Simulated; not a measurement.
A 6-atom cell of CaHI started from a crystallographic database with hydrogen sites as listed, relaxed with r2SCAN+rVV10 in a PAW code. Space group P4/nmm (No. 129), tetragonal; a = 4.002 Å, c = 8.764 Å in the conventional setting, 23.40 Å³ an atom. Around Ca lie 4 H at 2.34 Å and 4 I at 3.24 Å; around H lie 4 Ca at 2.34 Å and 4 I at 3.43 Å; around I lie 4 Ca at 3.24 Å and 4 H at 3.43 Å.

The axes x, y and z are those of this cell:
```yaml
crystal:
  lattice:
    - [4.00235, 0.00000, 0.00000]
    - [0.00000, 4.00235, 0.00000]
    - [0.00000, 0.00000, 8.76447]
  atoms:
    - { symbol: Ca, position: [0.00000, 0.50000, 0.13836] }
    - { symbol: Ca, position: [0.50000, 0.00000, 0.86164] }
    - { symbol: H, position: [0.00000, 0.00000, 0.00000] }
    - { symbol: H, position: [0.50000, 0.50000, 0.00000] }
    - { symbol: I, position: [0.00000, 0.50000, 0.68229] }
    - { symbol: I, position: [0.50000, 0.00000, 0.31771] }
```

Unstrained: With PBE the valence top lies at Z and the conduction bottom at M, 3.159 eV higher; the smallest vertical gap, at Z, is 3.391 eV. The r2SCAN gap is indirect, 3.661 eV (Z to M), below the direct gap of 3.892 eV at Z. With HSE06 the valence top lies at Z and the conduction bottom at M, 4.115 eV higher; the smallest vertical gap, at Z, is 4.495 eV. Meshes: PBE 6×6×4, r2SCAN 6×6×4, HSE06 4×4×2. Strains are changes of length per length, and xy shears are angles. After each strain the atoms were relaxed again with r2SCAN+rVV10 in this cell and within any symmetry left, so distortions that break it or need a larger cell weren't tested; points keep the names that they have in the unstrained zone. The values are computed, spin-unpolarised, and not measurements.

(1) Apply epitaxial +5.45 % in the xy plane, free normal strain -6.69 %. How far does the gap move, against the unstrained cell?

(2) Apply uniaxial +5.19 % along z, other directions held. How far does the gap move, against the unstrained cell?

(3) Estimate what xy shear, engineering strain (angle) +1.69 % does to the gap.

(4) Order the strained cells by their HSE06 gap, smallest first.
A. xy shear, engineering strain (angle) +1.69 %
B. epitaxial +5.45 % in the xy plane
C. uniaxial +5.19 % along z, other directions held

## Answers

(1) PBE: the gap goes from 3.159 to 2.726 eV (-0.432 eV). r2SCAN: the gap goes from 3.661 to 3.244 eV (-0.417 eV). HSE06: the gap goes from 4.115 to 3.630 eV (-0.485 eV).

(2) PBE: the gap goes from 3.159 to 3.448 eV (+0.289 eV). r2SCAN: the gap goes from 3.661 to 3.948 eV (+0.287 eV). HSE06: the gap goes from 4.115 to 4.425 eV (+0.310 eV).

(3) PBE: the gap goes from 3.159 to 3.156 eV (-0.002 eV). r2SCAN: the gap goes from 3.661 to 3.656 eV (-0.005 eV). HSE06: the gap goes from 4.115 to 4.112 eV (-0.002 eV).

(4) B (3.63 eV), A (4.11 eV), C (4.42 eV).

Spin-orbit coupling is left out, which matters wherever the heavy atoms make up the band edges.

The meshes of the hybrids are coarse, so their gaps aren't converged to the digits shown.

Wall time of the runs with 6 atoms in the input: PBE single point (4 runs), 2.5 to 3 s each; r2SCAN single point (4 runs), 4.9 to 6.2 s each; HSE06 single point (4 runs), 36 to 39 s each. They ran on 4 threads of Arm Neoverse V2. Launch command: `dft run input.yaml --threads 4 --pin off --max-ram 4608MiB --backend cpu --events-out ev --progress --plain --runs-dir out`. This isn't a like-for-like benchmark. The hosts were shared, and the program was a development build.
